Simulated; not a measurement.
## Rb₃MgH₅ — ⁸⁵Rb NMR of the central transition

Cell: a Materials Project structure (computed, not necessarily an observed phase).

Space group P4/ncc:1 (No. 130); a = 8.0716, c = 12.3289 Å.

| site | Wyckoff | site symmetry | x | y | z |
| --- | --- | --- | --- | --- | --- |
| Rb1 | 4c | 4.. | 0.0000 | 0.5000 | 0.4882 |
| Rb5 | 8f | ..2 | 0.6871 | 0.6871 | 0.7500 |
| Mg | 4b | -4.. | 0.0000 | 0.0000 | 0.5000 |
| H17 | 4c | 4.. | 0.0000 | 0.5000 | 0.7291 |
| H21 | 16g | 1 | 0.4008 | 0.6531 | 0.5919 |

One atom of each set is listed.

Level of theory: DFT, r2SCAN, plane waves and PAW, scalar-relativistic, 500 eV cutoff, Γ-centred 4×4×3 k-points, Fermi–Dirac smearing 0.02 eV.

⁸⁵Rb has I = 5/2 and Q = 276.0 mb (Pyykkö 2018); at 18.8 T its Larmor frequency is ν₀ = 77.6 MHz. Only the quadrupole interaction is simulated: positions count from each site's isotropic chemical shift, and shift anisotropy, dipolar and J coupling are left out.

Task: Give C_Q, η, the quadrupolar product P_Q = |C_Q|(1 + η²/3)^½, the second-order isotropic shift and the breadth of the pattern (static powder) for each Rb site.

Result: 

```
site          first shell  C_Q (MHz)     η  P_Q (MHz)  δ_QIS (ppm)  breadth (kHz)
 Rb1  10 H at 2.97–3.69 Å      -14.9  0.00       14.9         -222           89.8
 Rb5   8 H at 2.90–3.44 Å      -24.5  0.37       25.1         -626            322
```

δ_QIS = −(ν_Q²/30ν₀²)[I(I+1) − 3/4](1 + η²/3) × 10⁶ ppm with ν_Q = 3|C_Q|/[2I(2I−1)]; it falls as 1/B₀² in ppm, and the breadth as 1/B₀ in kHz.

An axis of threefold or higher order runs through Rb1, so V_zz lies along it and η is zero.

Without spin–orbit coupling (the program notes it for Rb) the gradients can shift by some per cent, and by up to a factor of two, as the program warns.

The run took 1.9 min of wall time (1.9 min of CPU time) and 2.2 GiB at its peak, on 1 thread of Intel Xeon 6975P-C (Granite Rapids) (x86_64; 16 cores open to the job, memory cap 2.5 GiB, no GPU), a shared host with a load of 0.4 a core.
